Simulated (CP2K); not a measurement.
TlF:

```xyz
2
Lattice="4.0976 0.0000 0.0000 2.2554 3.2959 0.0000 1.8422 0.7747 3.2036" Properties=species:S:1:pos:R:3 pbc="T T T"
Tl    0.0000    0.0000    0.0000
F     4.0976    2.0353    1.6018
```

- Program: CP2K 2026.2
- Task: relaxation of cell and atoms
- Functional: PBEsol
- Potentials or basis: POTENTIAL_UZH Tl GTH-PBE-q13, F GTH-PBE-q7; TZVP-MOLOPT-PBE-GTH basis
- Density cutoff: 14966 eV
- k mesh: 6 × 6 × 6
- Occupations: fermi-dirac, width 0.05 eV
- Spin: no spin polarisation

At the start: pressure 1.1 GPa; volume 21.63 Å³/atom.

Where does the relaxation end?

Over 20 steps the energy falls by 35.8 meV/atom and the volume is 21.28 Å³/atom (-1.6 %); space group R-3m (No. 166, to 0.05 Å).

The path:
| step | energy change (eV) | largest force (eV/Å) | volume (Å³) |
| --- | --- | --- | --- |
| 1 | 0.0000 | 0.0000 | 43.27 |
| 2 | -0.0012 | 0.0000 | 43.30 |
| 3 | -0.0323 | 0.0000 | 44.94 |
| 4 | -0.0344 | 0.0000 | 45.31 |
| 5 | -0.0356 | 0.0000 | 45.51 |
| 6 | -0.0375 | 0.0000 | 45.66 |
| 7 | -0.0422 | 0.0000 | 45.73 |
| 8 | -0.0504 | 0.0000 | 45.41 |
| 9 | -0.0579 | 0.0000 | 44.56 |
| 10 | -0.0643 | 0.0000 | 43.71 |
| 11 | -0.0702 | 0.0175 | 42.39 |
| 12 | -0.0703 | 0.0176 | 42.60 |
| 13 | -0.0704 | 0.0177 | 42.58 |
| 14 | -0.0705 | 0.0177 | 42.53 |
| 15 | -0.0708 | 0.0177 | 42.48 |
| 16 | -0.0712 | 0.0182 | 42.44 |
| 17 | -0.0715 | 0.0288 | 42.47 |
| 18 | -0.0715 | 0.0178 | 42.54 |
| 19 | -0.0715 | 0.0178 | 42.56 |
| 20 | -0.0715 | 0.0178 | 42.56 |

Final structure:
```yaml
crystal:
  lattice:
    - [3.89027, 0.00000, 0.00000]
    - [2.04722, 3.39540, 0.00000]
    - [2.04830, 1.11125, 3.22235]
  atoms:
    - { symbol: Tl, position: [0.00000, 0.00000, 0.00000] }
    - { symbol: F, position: [0.50000, 0.50000, 0.50000] }
```

Caveat: the potentials were made for another functional, which shifts forces and pressure; the basis of atomic orbitals isn't converged, which shifts pressures, moduli and gaps.

The PBEsol cell relaxation behind this (2 atoms in its input) took 14 min of wall time on one thread of Arm Neoverse V2. Launch command: `OMP_NUM_THREADS=1 cp2k.psmp -i tlf_vcrelax.inp -o tlf_vcrelax.out`. The host was shared, so the time is rough.
